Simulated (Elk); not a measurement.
Deep levels in LuBi

```yaml
crystal:
  lattice:
    - [0.00000, 3.10197, 3.10197]
    - [3.10197, 0.00000, 3.10197]
    - [3.10197, 3.10197, 0.00000]
  atoms:
    - { symbol: Lu, position: [0.50000, 0.50000, 0.50000] }
    - { symbol: Bi, position: [0.00000, 0.00000, 0.00000] }
```

Atom numbers follow the list: Lu1, Bi2.

Structure from Materials Project entry mp-568059 (possibly hypothetical), not relaxed further.

Theory: DFT, PBE, all-electron APW+lo, Dirac cores, scalar-relativistic bands in Elk 11.2.3 with local patches.

Sampling and basis: a Γ-centred 8×8×8 k mesh, Fermi–Dirac smearing of 0.0272 eV, R·Kmax = 8 on the mean sphere radius, lmax = 10, no spin polarisation; no run of a second program bears this one out, and levels, gaps and moments can depend on Elk's basis and start.

Levels are Kohn–Sham eigenvalues in eV below the Fermi level. Cores are solved by the Dirac equation on point nuclei, without Breit or QED terms; the bands are scalar-relativistic. These are initial-state values: measured binding energies are usually larger (except deep s levels of the heaviest atoms), while splittings and shifts carry over better.

Bi2 (sphere radius 2.71 bohr, 81.31 e inside): 1s 90517.9, 2s 16244.5, 2p1/2 15604.7, 2p3/2 13284.5, 3s 3916.9, 3p1/2 3628.4, 3p3/2 3108.8, 3d3/2 2637.3, 3d5/2 2527.2, 4s 895.13, 4p1/2 769.76, 4p3/2 641.73, 4d3/2 438.18, 4d5/2 414.29, 4f5/2 150.16, 4f7/2 144.67, 5s 152.32, 5p1/2 108.89, 5p3/2 84.25

**Question.** List the core levels of Lu1.

**Answer.** 1s 63161.4, 2s 10741.7, 2p1/2 10251.3, 2p3/2 9133.6, 3s 2431.3, 3p1/2 2214.6, 3p3/2 1976.17, 3d3/2 1608.90, 3d5/2 1556.86, 4s 480.86, 4p1/2 392.66, 4p3/2 338.42, 4d3/2 193.55, 4d5/2 183.65.

**Question.** What are the spin–orbit splittings of the core shells of Lu1?

**Answer.** 2p 1117.7 eV, 3p 238.4 eV, 3d 52.0 eV, 4p 54.2 eV, 4d 9.9 eV.

Shifts from these values (positive: deeper below the Fermi level) under changes of the run:

```csv
change,Lu1 1s (eV),Lu1 4d5/2 (eV),Bi2 1s (eV),Bi2 5p3/2 (eV)
volume scaled by 0.98,-0.05,-0.05,+0.02,+0.03
volume scaled by 1.02,+0.05,+0.05,-0.02,-0.02
```

Run times: 3 timed runs behind this (inputs of 2 atoms) took 36 to 51 s of wall time each, on one thread of Arm Neoverse V1 (where recorded). Some hosts were shared with other jobs, which can slow a run.
